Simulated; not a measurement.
Relaxed structure of H2O2 on the (001) surface of BN, one molecule per 49.0 Å² (the molecule's atoms stand last):

```yaml
crystal:
  lattice:
    - [7.51931, 0.00000, 0.00000]
    - [-3.75966, 6.51192, 0.00000]
    - [0.00000, 0.00000, 22.98992]
  atoms:
    - { symbol: B, position: [0.22222, 0.11111, 0.34798] }
    - { symbol: B, position: [0.22222, 0.44444, 0.34798] }
    - { symbol: B, position: [0.22222, 0.77778, 0.34798] }
    - { symbol: B, position: [0.55556, 0.11111, 0.34798] }
    - { symbol: B, position: [0.55556, 0.44444, 0.34798] }
    - { symbol: B, position: [0.55556, 0.77778, 0.34798] }
    - { symbol: B, position: [0.88889, 0.11111, 0.34798] }
    - { symbol: B, position: [0.88889, 0.44444, 0.34798] }
    - { symbol: B, position: [0.88889, 0.77778, 0.34798] }
    - { symbol: N, position: [0.11111, 0.22222, 0.34798] }
    - { symbol: N, position: [0.11111, 0.55556, 0.34798] }
    - { symbol: N, position: [0.11111, 0.88889, 0.34798] }
    - { symbol: N, position: [0.44444, 0.22222, 0.34798] }
    - { symbol: N, position: [0.44444, 0.55556, 0.34798] }
    - { symbol: N, position: [0.44444, 0.88889, 0.34798] }
    - { symbol: N, position: [0.77778, 0.22222, 0.34798] }
    - { symbol: N, position: [0.77778, 0.55556, 0.34798] }
    - { symbol: N, position: [0.77778, 0.88889, 0.34798] }
    - { symbol: B, position: [0.10970, 0.22421, 0.49355] }
    - { symbol: B, position: [0.10931, 0.55634, 0.49442] }
    - { symbol: B, position: [0.10931, 0.89103, 0.49408] }
    - { symbol: B, position: [0.44309, 0.22413, 0.49367] }
    - { symbol: B, position: [0.44289, 0.55721, 0.49352] }
    - { symbol: B, position: [0.44390, 0.89095, 0.49392] }
    - { symbol: B, position: [0.77658, 0.22407, 0.49353] }
    - { symbol: B, position: [0.77632, 0.55717, 0.49358] }
    - { symbol: B, position: [0.77642, 0.89080, 0.49356] }
    - { symbol: N, position: [0.22082, 0.11290, 0.49373] }
    - { symbol: N, position: [0.22087, 0.44619, 0.49317] }
    - { symbol: N, position: [0.22089, 0.77964, 0.49578] }
    - { symbol: N, position: [0.55418, 0.11287, 0.49369] }
    - { symbol: N, position: [0.55415, 0.44620, 0.49360] }
    - { symbol: N, position: [0.55423, 0.77955, 0.49338] }
    - { symbol: N, position: [0.88752, 0.11291, 0.49360] }
    - { symbol: N, position: [0.88738, 0.44614, 0.49343] }
    - { symbol: N, position: [0.88747, 0.77954, 0.49372] }
    - { symbol: O, position: [0.12677, 0.54907, 0.63019] }
    - { symbol: O, position: [0.25051, 0.77341, 0.63184] }
    - { symbol: H, position: [0.00513, 0.52830, 0.65127] }
    - { symbol: H, position: [0.24454, 0.80315, 0.59053] }
```

Theory: DFT PBE+D3(BJ), scalar-relativistic, plane waves, PAW. Cutoff 420 eV; k points 3×3×1 on the computed 40-atom cell (Γ-centred); Gaussian smearing, width 0.05 eV; no spin polarisation. The cell repeats along c with a dipole correction in the vacuum.

The slab and the molecular layer are also computed alone at these places.

Q: How does the adsorption energy per molecule split into interaction and deformation?

A: E_ads = -0.219 eV: interaction of the rigid parts -0.223 eV, deformation of the slab +0.011 eV, deformation of the molecule with its lateral interactions -0.008 eV.

Q: How much charge moves across the plane at z = 12.49 Å, midway between slab and molecule?

A: No net charge (under 0.01 e); half the integral of |Δρ| is 0.10 e.

Q: How does the density difference (whole less rigid parts, positive where electrons gather), summed over the plane, run along c?

A:
```
z (Å)  Δρ (e/Å)
 6.03     0.000
 6.18     0.000
 6.32     0.000
 6.47     0.000
 6.75     0.000
 6.90     0.000
 7.04     0.000
 7.18     0.000
 7.33     0.000
 7.47     0.000
 7.62     0.000
 7.90     0.000
 8.05     0.000
 8.19     0.000
 8.33     0.000
 8.48     0.000
 8.62     0.000
 8.76     0.000
 9.05     0.000
 9.20     0.000
 9.34     0.000
 9.48     0.001
 9.63     0.001
 9.77     0.001
 9.91     0.001
10.20     0.001
10.35     0.000
10.49     0.000
10.63    -0.001
10.78    -0.003
10.92    -0.003
11.06    -0.003
11.35     0.005
11.49     0.005
11.64    -0.002
11.78    -0.010
11.93    -0.013
12.07    -0.012
12.36    -0.007
12.50    -0.003
12.64     0.001
12.79     0.002
12.93     0.001
13.08    -0.001
13.22    -0.005
13.51    -0.013
13.65    -0.012
13.79    -0.005
13.94     0.005
14.08     0.016
14.23     0.022
14.37     0.011
14.66    -0.008
14.80     0.005
14.94     0.011
15.09     0.011
15.23     0.009
15.37     0.007
15.52     0.005
15.81     0.003
15.95     0.002
16.09     0.001
16.24     0.001
16.38     0.001
16.52     0.000
16.67     0.000
16.96     0.000
17.10     0.000
17.24     0.000
17.39     0.000
```

Wall-clock times, where recorded: PBE+D3(BJ) cell relaxation (4 atoms), 2.4 s; PBE+D3(BJ) single point (3 runs, 4 to 40 atoms), 2.5 to 31 s each; PBE+D3(BJ) relaxation (5 runs, 4 to 40 atoms), 12 s to 19 min each. They ran on 4 threads of AMD EPYC 9R45 (Zen 5) or Arm Neoverse V2. Launch command of the longest: `dft run input.yaml --threads 4 --pin off --max-ram 10240MiB --backend cpu --events-out ev --progress --plain --runs-dir out`. The times give a sense of scale, and aren't a controlled comparison. The hosts were shared, and the program was a development build.
